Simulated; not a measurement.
**Ag₃Sb, a database entry at a rescaled volume**

```
CELL_PARAMETERS angstrom
4.83670 0.00000 0.00000
0.00000 2.99367 0.00000
0.00000 0.00000 5.24068
ATOMIC_POSITIONS crystal
Sb 0.00000 0.00000 0.00000
Ag 0.50000 0.50000 0.17000
Ag 0.00000 0.50000 0.50000
Ag 0.50000 0.00000 0.65000
```

Level: r2SCAN, no spin polarisation; 500 eV; 5×9×5 Γ-centred mesh; tetrahedron occupations; fixed geometry.

Task: Is it stable against the elements?

Result: 0.14 eV an atom against the elements' usual phases (free molecules for gases, crystals otherwise, with no correction for O₂ or N₂), so at this geometry it isn't bound against them. Relaxing would lower it.

Task: Is there a gap?

Result: It is a metal, with about 0.81 states/eV a cell as the mean within 0.25 eV of the Fermi level, mostly Sb p (37 %) and Ag s (29 %).

Task: Describe some of the short contacts.

Result: Ag–Ag at 2.93 Å: least valence density 0.20 e/Å³ and ELF 0.16 there. Sb–Ag at 2.98 Å: least valence density 0.23 e/Å³ and ELF 0.23 there. Sb–Sb at 2.99 Å: least valence density 0.26 e/Å³ and ELF 0.40 there. Both are smooth PAW fields, read partly inside the augmentation spheres.

Task: Is the cell too large or too small?

Result: The pressure is 3.4 GPa (compression positive), so with the atoms held at these fractions the cell would first expand. The principal stresses 2.5, 3.0, 4.8 GPa differ, so its shape would change too.

Task: How is the charge shared?

Result: Bader charges in e: Ag -0.05 to +0.01, Sb +0.05. In the mean Sb gives up most and Ag takes most.

Task: Which atom feels the largest force, and which way?

Result: The largest is on Sb1: 0.29 eV/Å, components (0.00, 0.00, -0.29). It makes 107° with the line to a nearest neighbour, Ag2 at 2.98 Å.

Origin: a database entry at a rescaled volume. Caveats: empty levels are not fully converged; forces and stress under tetrahedra may miss the slope of the energy.

Timing: the run behind this (4 atoms in its input) took 70 s of wall time on one thread (processor not recorded). The program was a development build.
